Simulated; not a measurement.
VClO: do energies and stresses tell the same story?

Computed with DFT PBE+U+D3(BJ), scalar-relativistic, plane waves, PAW.

Cutoff 420 eV; k points 8×8×4 on the computed 6-atom cell (Γ-centred); Gaussian smearing, width 0.02 eV; U_eff V 3.25 eV on the d shells (Löwdin-orthogonalised atomic orbitals); collinear spin from starting moments 1.7 1.7 0 0 0 0 μB.

Relaxed cell: Pmmn, a = 3.347 Å, b = 3.780 Å, c = 7.949 Å, α = 90.00°, β = 90.00°, γ = 90.00°, 6 atoms in the primitive cell. Whether it is the stable form of this composition wasn't checked.

Energies at zero smearing and pressures from the stress tensor, at volumes with shape and atoms relaxed:
```json
{"V (Å³/atom)": "14.750", "E − E(first) (meV/atom)": "0.00", "P (GPa)": "7.20"}
{"V (Å³/atom)": "15.253", "E − E(first) (meV/atom)": "-18.19", "P (GPa)": "4.57"}
{"V (Å³/atom)": "15.756", "E − E(first) (meV/atom)": "-29.09", "P (GPa)": "2.55"}
{"V (Å³/atom)": "16.259", "E − E(first) (meV/atom)": "-34.52", "P (GPa)": "1.06"}
{"V (Å³/atom)": "16.762", "E − E(first) (meV/atom)": "-36.05", "P (GPa)": "0.01"}
{"V (Å³/atom)": "17.265", "E − E(first) (meV/atom)": "-34.99", "P (GPa)": "-0.67"}
{"V (Å³/atom)": "17.768", "E − E(first) (meV/atom)": "-32.46", "P (GPa)": "-1.00"}
{"V (Å³/atom)": "18.438", "E − E(first) (meV/atom)": "-28.15", "P (GPa)": "-1.09"}
```

Task: Check P = −dE/dV between neighbouring volumes, and get the bulk modulus from the pressures alone.

Result: With 1 eV/Å³ = 160.2 GPa:
| middle V (Å³/atom) | −ΔE/ΔV (GPa) | mean P (GPa) |
| --- | --- | --- |
| 15.002 | 5.795 | 5.883 |
| 15.505 | 3.475 | 3.561 |
| 16.008 | 1.730 | 1.808 |
| 16.510 | 0.486 | 0.535 |
| 17.013 | -0.337 | -0.330 |
| 17.516 | -0.807 | -0.833 |
| 18.103 | -1.031 | -1.045 |

The two differ by 0.09 GPa at most. The mean of two end pressures misses the average over a step by about ΔV² P″/12, up to 0.05 GPa here; with that taken off 0.05 GPa remains, from the finite cutoff, the mesh or the relaxation's tolerance. Around V = 16.762 Å³/atom, the two neighbours give B = −V ΔP/ΔV = 16.762 × 1.73 / 1.006 = 28.8 GPa, against B0 = 26.1 GPa from the Birch–Murnaghan fit of the energies, which describes these points poorly (B0' = 14.0).

The state reached may not be the lowest one. Moments started parallel, and an antiferromagnetic order may lie lower.

Only this magnetic start was tried.

Cost: 9 runs of about 33 core-minutes in all, on Arm Neoverse V2 (shared hosts).